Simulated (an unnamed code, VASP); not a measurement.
# RbCl in VASP and in the unnamed code

```
Rb Cl
1.0
     3.99848    0.00000    0.00000
     0.00000    3.99848    0.00000
     0.00000    0.00000    3.99848
Rb Cl
1 1
Cartesian
  0.0000 0.0000 0.0000
  1.9992 1.9992 1.9992
```

Measurements of this composition are mostly on another form, of space group No. 225.

Alike in both runs: functional PBE; k mesh 6 × 6 × 6; occupations gaussian, width 0.02 eV; no spin polarisation.

The unnamed code relaxed the structure, and its values are those at the end. VASP's run is a single point on that final structure, the one shown.

```csv
,VASP,unnamed code
version,VASP 6.6.1,unnamed code
potentials or method,"VASP PAW PBE potentials, release 64 (Rb_sv, Cl)","scalar-relativistic, plane waves, PAW"
plane-wave cutoff (eV),520,420
valence electrons in the cell,16,16
```

|  | VASP | unnamed code | unnamed code less VASP |
| --- | --- | --- | --- |
| gap on the k mesh at the Fermi level (eV) | 4.76 | 4.77 | +0.001 |
| least direct gap on the mesh (eV) | 4.86 | 4.86 | 0.000 |
| pressure (GPa) | 0.0 | 0.0 | -0.01 |

With one functional, cell and mesh, what is left measures potentials, basis and numerics.

A k mesh can miss the band edges.
